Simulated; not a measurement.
**CuO under changes of volume**

One of the cells (11.053 Å³/atom); the others are scaled copies at fixed shape and fractional positions:

```
Cu O
1.0
     1.99097   -2.15355    0.00000
     1.99097    2.15355    0.00000
     0.00000    0.00000    5.15593
Cu O
2 2
Direct
  0.50000 0.00000 0.00000
  0.00000 0.50000 0.50000
  0.50000 0.50000 0.25000
  0.50000 0.50000 0.75000
```

Measurements of this composition are mostly on another form, of space group No. 15.

| Property | Result |
| --- | --- |
| Program | unnamed code |
| Functional | LDA |
| Potentials or basis | all-electron LAPW, scalar-relativistic |
| Cutoff | 405 eV (chosen from the basis error) |
| Basis error allowed | 0.002 eV/atom |
| k mesh | 9 × 9 × 5 |
| Occupations | fermi-dirac, width 0.05 eV |
| Spin | no spin polarisation |

```tsv
volume (Å³/atom)	energy over the lowest point (meV/atom)	pressure (GPa)
10.390	0.00	-2.2
10.611	5.64	-5.9
10.832	16.08	-9.1
11.053	?	?
11.274	49.21	-14.6
11.496	70.97	-16.9
11.717	95.65	-18.8
```

Problem. What does the run at 11.053 Å³/atom give?

Solution. Energy over the lowest point 30.76 meV/atom; pressure -12.0 GPa.

Worked out: A Birch-Murnaghan fit of order 3 (a polynomial in V^(-2/3)) to the other rows has its minimum at 10.27 Å³/atom, just outside them, with B0 = V·E''(V) = 195 GPa and B' = 4.8 at fixed shape and positions, which overstates the stiffness. It gives 30.76 meV/atom at 11.053 Å³/atom, against the run's 30.76, and -dE/dV = -12.1 GPa, against -12.0.

Energies are extrapolated to zero smearing.

Caveats: the run has no spin polarisation.

Run times: 7 timed runs behind this (LDA single point; inputs of 4 atoms) took 36 to 46 s of wall time each (median 36 s), on 2 threads of Arm Neoverse N1. Launch command: `dft run input.yaml --threads 2 --pin off --max-ram 8192MiB --backend cpu --events-out ev --progress --plain --runs-dir out`. The hosts were shared, and the program was a development build.
